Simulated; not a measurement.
**Does relaxation matter for the field gradients of KCl with Li replacing K?**

Start: a supercell of KCl (CsCl type, Pm-3m) built from a computed structure from the Materials Project (it need not be an observed phase), with all atoms left at the host's positions.

```cif
data_K15LiCl16
_symmetry_space_group_name_H-M 'Fm-3m'
_symmetry_Int_Tables_number 225
_cell_length_a 15.3568
_cell_length_b 15.3568
_cell_length_c 15.3568
_cell_angle_alpha 90.000
_cell_angle_beta 90.000
_cell_angle_gamma 90.000
loop_
_atom_site_label
_atom_site_type_symbol
_atom_site_symmetry_multiplicity
_atom_site_Wyckoff_symbol
_atom_site_fract_x
_atom_site_fract_y
_atom_site_fract_z
Li Li 4 a 0.0000 0.0000 0.0000
K2 K 24 d 0.0000 0.2500 0.2500
K5 K 8 c 0.2500 0.2500 0.2500
K8 K 24 e 0.2500 0.5000 0.5000
K12 K 4 b 0.5000 0.5000 0.5000
Cl17 Cl 32 f 0.1250 0.1250 0.1250
Cl21 Cl 32 f 0.3750 0.3750 0.3750
```

One atom of each set is listed; the run and its k-mesh use a cell of 32 atoms with edges of 10.86, 10.86, 10.86 Å.

The numbers come from a DFT calculation (PBE, plane waves and PAW, scalar-relativistic, 420 eV cutoff, Γ-centred 2×2×2 k-points, Fermi–Dirac smearing 0.01 eV).

The largest force at the start is 0.18 eV/Å. Relaxing the ions at fixed cell moves them by 0.102 Å at most (atom 18, Cl) and 0.060 Å rms.

```json
{"site": "Li", "moved (Å)": "0.000", "first shell before": "8 Cl at 3.32 Å", "first shell after": "8 Cl at 3.22 Å", "V_zz before (10²¹ V/m²)": "0.00", "η before": "–"}
{"site": "K2", "moved (Å)": "0.000", "first shell before": "8 Cl at 3.32 Å", "first shell after": "8 Cl at 3.32–3.36 Å", "V_zz before (10²¹ V/m²)": "0.018", "η before": "0.40"}
{"site": "K8", "moved (Å)": "0.063", "first shell before": "8 Cl at 3.32 Å", "first shell after": "8 Cl at 3.25–3.37 Å", "V_zz before (10²¹ V/m²)": "-0.11", "η before": "0.00"}
{"site": "Cl17", "moved (Å)": "0.102", "first shell before": "1 Li at 3.32 Å, 7 K at 3.32 Å", "first shell after": "1 Li at 3.22 Å, 7 K at 3.25–3.43 Å", "V_zz before (10²¹ V/m²)": "1.20", "η before": "0.00"}
{"site": "Cl21", "moved (Å)": "0.029", "first shell before": "8 K at 3.32 Å", "first shell after": "8 K at 3.30–3.37 Å", "V_zz before (10²¹ V/m²)": "0.030", "η before": "0.00"}
```

(1) How do the gradients change?

Answers

(1) 

```json
{"site": "Li", "V_zz after": "0.00", "η after": "–", "change of V_zz": "0.00"}
{"site": "K2", "V_zz after": "-0.16", "η after": "0.61", "change of V_zz": "–"}
{"site": "K8", "V_zz after": "-0.23", "η after": "0.00", "change of V_zz": "-0.12"}
{"site": "Cl17", "V_zz after": "1.21", "η after": "0.00", "change of V_zz": "+0.01"}
{"site": "Cl21", "V_zz after": "0.17", "η after": "0.00", "change of V_zz": "+0.14"}
```

The largest change of V_zz along a kept axis is on Cl21, from 0.030 to 0.17. In per cent, |V_zz| changes by +2 on Cl (all sites that start above 0.5). On K2 the largest principal value lies along another axis in the second run, so the two V_zz can't be compared directly. Other sites without a gradient aren't listed.

The defect repeats with the cell of 32 atoms, so it feels its images: sites between two images don't show the values beside a lone defect, and zeros or small values of η there can come from the images' arrangement.
Before: The neighbours have not yet relaxed around the defect (largest force 0.18 eV/Å), so a real crystal will differ.
After: The relaxation keeps the site symmetry m-3m of the start, so the impurity can't leave its site; a start off the site could end lower.

Cost: of two timed runs behind this (inputs of 32 atoms), the shorter took 37 s of wall time and the longer 79 s, on one thread of Arm Neoverse V2. Launch command: `dft run input.yaml --threads 1 --pin off --max-ram 3072MiB --backend cpu --events-out ev --progress --plain --runs-dir out`. The machines were shared, and the program was a development build.
